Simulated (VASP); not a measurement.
Input of a VASP 6.6.1 run:

POSCAR

```
ZrO2
1.0
    4.8677074977      0.0000000000      0.0000000000
    0.0000000000      4.8677074977      0.0000000000
    0.0000000000      0.0000000000      3.2587998175
Zr O
2 4
Direct
    0.5000000000      0.5000000000      0.5000000000
    0.0000000000      0.0000000000      0.0000000000
    0.3055973300      0.6944026700      0.0000000000
    0.8055973300      0.8055973300      0.5000000000
    0.1944026700      0.1944026700      0.5000000000
    0.6944026700      0.3055973300      0.0000000000
```

Contents of INCAR.step1:

```
PREC = Accurate
ENCUT = 900
EDIFF = 1E-7
ISMEAR = -1
SIGMA = 0.05
LREAL = False
LASPH = True
NELM = 100
ALGO = Normal
ISIF = 2
LWAVE = False
LCHARG = True
LMAXMIX = 4
GGA = PE
```

KPOINTS.step1

```
Automatic mesh
0
Gamma
  5 5 6
```

File INCAR.step2:

```
PREC = Accurate
ENCUT = 900
EDIFF = 1E-7
ISMEAR = 0
SIGMA = 0.05
LREAL = False
LASPH = True
NELM = 100
ALGO = Normal
ISIF = 2
LWAVE = False
LCHARG = False
LMAXMIX = 4
GGA = PE
ICHARG = 11
```

KPOINTS.step2

```
path GXMGZRAZ,XR,MA
20
line-mode
reciprocal
 0.0000000000  0.0000000000  0.0000000000  G
 0.0000000000  0.5000000000  0.0000000000  X

 0.0000000000  0.5000000000  0.0000000000  X
 0.5000000000  0.5000000000  0.0000000000  M

 0.5000000000  0.5000000000  0.0000000000  M
 0.0000000000  0.0000000000  0.0000000000  G

 0.0000000000  0.0000000000  0.0000000000  G
 0.0000000000  0.0000000000  0.5000000000  Z

 0.0000000000  0.0000000000  0.5000000000  Z
 0.0000000000  0.5000000000  0.5000000000  R

 0.0000000000  0.5000000000  0.5000000000  R
 0.5000000000  0.5000000000  0.5000000000  A

 0.5000000000  0.5000000000  0.5000000000  A
 0.0000000000  0.0000000000  0.5000000000  Z

 0.0000000000  0.5000000000  0.0000000000  X
 0.0000000000  0.5000000000  0.5000000000  R

 0.5000000000  0.5000000000  0.0000000000  M
 0.5000000000  0.5000000000  0.5000000000  A
```

Potentials or basis: VASP PAW PBE potentials, release 54 (Zr_sv, O).

Launch:

```console
$ cat potpaw_PBE.54/Zr_sv/POTCAR potpaw_PBE.54/O/POTCAR > POTCAR
$ cp INCAR.step1 INCAR
$ cp KPOINTS.step1 KPOINTS
$ mpirun -np 1 vasp_std > vasp.out
$ cp INCAR.step2 INCAR
$ cp KPOINTS.step2 KPOINTS
$ mpirun -np 1 vasp_std > vasp.out
```

(1) Predict the band gap on the k mesh.

(2) Estimate the band gap along the path.

Results:

(1) 3.62 eV, direct.

(2) 3.61 eV, direct.

Caveat: the log is that of the step along the path at fixed density, whose energy, stress, charges and moments have no meaning.

Run time: the PBE band structure behind this (6 atoms in its input) needed 8.2 min on one MPI rank of Intel Xeon Platinum 8488C (Sapphire Rapids). The host was shared with other jobs.
